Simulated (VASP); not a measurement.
Crystal: CuO (Tenorite).

```
CELL_PARAMETERS angstrom
2.34185 -1.71130 0.00000
2.34185 1.71130 0.00000
-0.85003 0.00000 5.05787
ATOMIC_POSITIONS crystal
Cu 0.50000 0.00000 0.50000
Cu 0.00000 0.50000 0.00000
O 0.41840 0.58160 0.75000
O 0.58160 0.41840 0.25000
```

* Program: VASP 6.6.1
* Task: single point
* Functional: PBE
* Potentials or basis: VASP PAW PBE potentials, release 64 (Cu, O)
* Cutoff: 520 eV
* k mesh: 10 × 10 × 5
* Occupations: fermi-dirac, width 0.05 eV
* Spin: no spin polarisation

On this cell: pressure 6.4 GPa; largest force 0.219 eV/Å; band gap on the k mesh none (metal or under the smearing width).

The same run follows on a disturbed copy (atoms moved at random, drawn with an rms of 0.05 Å):

```
Cu O
1.0
     2.34185   -1.71130    0.00000
     2.34185    1.71130    0.00000
    -0.85003    0.00000    5.05787
Cu O
2 2
Direct
  0.50631 0.99109 0.50005
  0.99695 0.51187 0.00777
  0.41258 0.58217 0.75430
  0.57936 0.40935 0.25162
```

Problem. What does the disturbed cell give?

Solution. The energy (extrapolated to zero smearing) moves by +4.7 meV/atom; pressure 6.2 GPa; largest force 0.434 eV/Å; band gap on the k mesh none (metal or under the smearing width).

Forces in eV/Å, atoms in the order of the input:
```
Cu  -0.042  0.143  0.407
Cu  -0.192  0.028 -0.346
O    0.092 -0.348 -0.112
O    0.141  0.178  0.051
```

Stress tensor (GPa, compression positive):
```
 6.27 -0.21 -1.60
-0.21  6.92 -0.50
-1.60 -0.50  5.27
```

Caveats: the run has no spin polarisation; semilocal functionals often make such compounds metallic where correlation or magnetic order opens a gap, which also shifts bond lengths.

Of two timed runs behind this (PBE single point; inputs of 4 atoms), the shorter took 54 s of wall time and the longer 99 s, on one MPI rank of Intel Xeon 6975P-C (Granite Rapids). Launch command: `mpirun -np 1 vasp_std > vasp.out`. The hosts were shared with other jobs.
